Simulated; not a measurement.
# ZrSiO4 (Zircon) (I4_1/amd): reference runs, part 2 of 2

The steps go on from the part before.

## 6. Single point, PBE, 10.66 Å³/atom (volume scaled by 0.98)

input.yaml reads:

```yaml
crystal:
  lattice:
    - [-3.281328191, 3.281328191, 2.9709255696]
    - [3.281328191, -3.281328191, 2.9709255696]
    - [3.281328191, 3.281328191, -2.9709255696]
  atoms:
    - { symbol: Zr, position: [0.0, 0.0, 0.0] }
    - { symbol: Zr, position: [0.75, 0.25, 0.5] }
    - { symbol: Si, position: [0.5, 0.5, 0.0] }
    - { symbol: Si, position: [0.25, 0.75, 0.5] }
    - { symbol: O, position: [0.6797, 0.4958, 0.8161] }
    - { symbol: O, position: [0.2458, 0.9297, 0.3161] }
    - { symbol: O, position: [0.6797, 0.8636, 0.1839] }
    - { symbol: O, position: [0.6136, 0.9297, 0.6839] }
    - { symbol: O, position: [0.0703, 0.3864, 0.3161] }
    - { symbol: O, position: [0.5042, 0.3203, 0.1839] }
    - { symbol: O, position: [0.0703, 0.7542, 0.6839] }
    - { symbol: O, position: [0.1364, 0.3203, 0.8161] }
hamiltonian:
  xc: pbe
  pseudopotentials: { kind: paw }
kpoints:
  mp_grid: { grid: [6, 6, 6] }
scf:
  occupations: { method: fermi_dirac, width: 0.05 }
output:
  forces: true
  stress: true
  eigenvalues: true
  write_density: true
  write_potential: true
  elf: true
  volumetric_format: npy
```

Potentials or basis: built-in PAW.

On the command line:

```bash
$ dft run input.yaml --threads 4 --pin off --max-ram 10240MiB --backend cpu --events-out ev --progress --plain --runs-dir out
```

Run time: 4.4 s. Hardware: 4 threads of Arm Neoverse V1, shared host; peak memory 0.57 GiB.

It converged, with:

```yaml
Free_energy: -14196.2116 eV
Pressure: 12.0 GPa
Largest_force: 0.518 eV/Å
Band_gap_on_the_k_mesh: 4.84 eV, indirect (least direct gap 5.09 eV)
```

Caveat: the pressure holds a Pulay correction of +0.7 GPa for the finite cutoff.

## 7. Single point, PBE, 10.88 Å³/atom

input.yaml, as its differences from that of step 6:

```diff
@@ -2,5 +2,5 @@
   lattice:
-    - [-3.281328191, 3.281328191, 2.9709255696]
-    - [3.281328191, -3.281328191, 2.9709255696]
-    - [3.281328191, 3.281328191, -2.9709255696]
+    - [-3.3035, 3.3035, 2.991]
+    - [3.3035, -3.3035, 2.991]
+    - [3.3035, 3.3035, -2.991]
   atoms:
@@ -29,5 +29 @@
   eigenvalues: true
-  write_density: true
-  write_potential: true
-  elf: true
-  volumetric_format: npy
```

On the command line:

```bash
$ dft run input.yaml --threads 4 --pin off --max-ram 10240MiB --backend cpu --events-out ev --progress --plain --runs-dir out
```

Wall time 3.2 s (4 threads of Arm Neoverse V1, shared host); peak memory 0.57 GiB.

The run converged. Its results:

| Property | Result |
| --- | --- |
| Free energy | -14196.3633 eV |
| Pressure | 6.7 GPa |
| Largest force | 0.327 eV/Å |
| Band gap on the k mesh | 4.74 eV, indirect (least direct gap 4.97 eV) |

Caveat: the pressure holds a Pulay correction of +0.7 GPa for the finite cutoff.

## 8. Single point, PBE, 11.10 Å³/atom (volume scaled by 1.02)

input.yaml, as its differences from that of step 7:

```diff
@@ -2,5 +2,5 @@
   lattice:
-    - [-3.3035, 3.3035, 2.991]
-    - [3.3035, -3.3035, 2.991]
-    - [3.3035, 3.3035, -2.991]
+    - [-3.325378121, 3.325378121, 3.0108085243]
+    - [3.325378121, -3.325378121, 3.0108085243]
+    - [3.325378121, 3.325378121, -3.0108085243]
   atoms:
```

On the command line:

```bash
$ dft run input.yaml --threads 4 --pin off --max-ram 10240MiB --backend cpu --events-out ev --progress --plain --runs-dir out
```

It took 3.2 s on 4 threads of Arm Neoverse V1, shared host; peak memory 0.57 GiB.

Results (log left out):

* Free energy: -14196.4319 eV
* Pressure: 1.9 GPa
* Largest force: 0.150 eV/Å
* Band gap on the k mesh: 4.64 eV, indirect (least direct gap 4.85 eV)

Caveat: the pressure holds a Pulay correction of +0.7 GPa for the finite cutoff.

## 9. Single point, PBE, 11.32 Å³/atom (volume scaled by 1.04)

input.yaml, as its differences from that of step 8:

```diff
@@ -2,5 +2,5 @@
   lattice:
-    - [-3.325378121, 3.325378121, 3.0108085243]
-    - [3.325378121, -3.325378121, 3.0108085243]
-    - [3.325378121, 3.325378121, -3.0108085243]
+    - [-3.3469720905, 3.3469720905, 3.0303597768]
+    - [3.3469720905, -3.3469720905, 3.0303597768]
+    - [3.3469720905, 3.3469720905, -3.0303597768]
   atoms:
```

Potentials or basis: built-in PAW.

On the command line:

```bash
$ dft run input.yaml --threads 4 --pin off --max-ram 10240MiB --backend cpu --events-out ev --progress --plain --runs-dir out
```

Wall time 3.2 s (4 threads of Arm Neoverse V1, shared host); peak memory 0.58 GiB.

Results (log left out):

* Free energy: -14196.4267 eV
* Pressure: -2.5 GPa
* Largest force: 0.047 eV/Å
* Band gap on the k mesh: 4.54 eV, indirect (least direct gap 4.74 eV)

Caveat: the pressure holds a Pulay correction of +0.7 GPa for the finite cutoff.

## 10. Single point, PBE, 11.53 Å³/atom (volume scaled by 1.06)

input.yaml, as its differences from that of step 9:

```diff
@@ -2,5 +2,5 @@
   lattice:
-    - [-3.3469720905, 3.3469720905, 3.0303597768]
-    - [3.3469720905, -3.3469720905, 3.0303597768]
-    - [3.3469720905, 3.3469720905, -3.0303597768]
+    - [-3.3682909589, 3.3682909589, 3.0496619519]
+    - [3.3682909589, -3.3682909589, 3.0496619519]
+    - [3.3682909589, 3.3682909589, -3.0496619519]
   atoms:
@@ -29 +29,5 @@
   eigenvalues: true
+  write_density: true
+  write_potential: true
+  elf: true
+  volumetric_format: npy
```

On the command line:

```bash
$ dft run input.yaml --threads 4 --pin off --max-ram 10240MiB --backend cpu --events-out ev --progress --plain --runs-dir out
```

Run time: 4.7 s. Hardware: 4 threads of Arm Neoverse V1, shared host; peak memory 0.59 GiB.

It converged, with:

```
Free energy            : -14196.3538 eV
Pressure               : -6.4 GPa
Largest force          : 0.187 eV/Å
Band gap on the k mesh : 4.44 eV, indirect (least direct gap 4.63 eV)
```

Caveat: the pressure holds a Pulay correction of +0.7 GPa for the finite cutoff.

## 11. Equation of state, PBE

Potentials or basis: built-in PAW.

This step only gathers the single runs of the series.

Results:

| Item | Value |
| --- | --- |
| Equilibrium volume | 11.19 Å³/atom |
| Bulk modulus at fixed shape and positions | 225 GPa |
| Pressure derivative of the bulk modulus | 4.2 |

Energy against volume, from the lowest point:
```csv
volume (Å³/atom),energy (meV/atom)
10.228,67.25
10.445,38.60
10.663,18.36
10.880,5.72
11.098,0.00
11.316,0.44
11.533,6.51
```

Caveat: the cell was scaled at fixed shape and fractional positions, which overstates the stiffness of a crystal with free parameters, most of all of layers and chains.

## 12. Overview

| task | cell | gap on the mesh (eV) | pressure (GPa) | largest force (eV/Å) |
| --- | --- | --- | --- | --- |
| single point | as given | 4.74 | 6.7 | 0.33 |
| single point | atoms moved at random, drawn with an rms of 0.05 Å | 4.80 | 6.7 | 3.37 |
| equation of state | as given | - | - | - |

Alike in all rows: level PBE; potentials or basis built-in PAW; no spin polarisation; k mesh 6 × 6 × 6; cutoff (eV) 420; smearing fermi-dirac 0.05 eV.

Caveats: the cell was scaled at fixed shape and fractional positions, which overstates the stiffness of a crystal with free parameters, most of all of layers and chains (some runs).

Total energies depend on the potentials used, so only differences within one code and one set of settings carry meaning.
